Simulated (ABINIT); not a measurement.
EuO:

```
CELL_PARAMETERS angstrom
0.00000 2.57195 2.57195
2.57195 0.00000 2.57195
2.57195 2.57195 0.00000
ATOMIC_POSITIONS crystal
Eu 0.00000 0.00000 0.00000
O 0.50000 0.50000 0.50000
```

Base run:

| Property | Result |
| --- | --- |
| Program | ABINIT 10.8.3 (patched build) |
| Functional | r2SCAN |
| Potentials or basis | JTH PAW PBE v2.0 |
| Cutoff | 762 eV |
| k mesh | 9 × 9 × 9 |
| Occupations | fermi-dirac, width 0.05 eV |
| Spin | collinear spin, ferromagnetic start |
| Starting moments | [7.0, 0.0] μB |

Its results: band gap on the k mesh none (metal or under the smearing width); pressure -13.3 GPa; net moment -0.65 μB per cell; site moments Eu -0.56; O +0.02 μB.

Problem. The run is repeated on the same cell with these changes: potentials or basis from JTH PAW PBE v2.0 to unnamed-code PAW PBE default generated set, frozen core; cutoff from 762 eV to 517 eV; fine-grid cutoff from 1360.57 eV to 1034.03 eV. What comes out?

Solution. Band gap on the k mesh none (metal or under the smearing width); pressure -5.4 GPa; net moment 6.99 μB per cell; site moments Eu +6.83; O -0.11 μB.

Caveats: the PAW data sets were made with another functional, which shifts forces and pressure a little; spin-orbit coupling is left out, which moves the levels of the heavy elements; a cell with one magnetic atom can't hold antiferromagnetic order, which such compounds often take; without U or exact exchange the f levels are misplaced, which can close gaps and shift moments and volumes; the moment fell far below its start of 7 μB, so a state of higher moment may lie lower in energy (some runs).

Of two timed runs behind this (r2SCAN band structure; inputs of 2 atoms), the shorter took 3.9 min of wall time and the longer 6.2 min, on 4 MPI ranks of Intel Xeon 6975P-C (Granite Rapids). Launch command: `mpirun --bind-to none -np 4 abinit run.abi > log 2>&1`. The hosts were shared with other jobs.
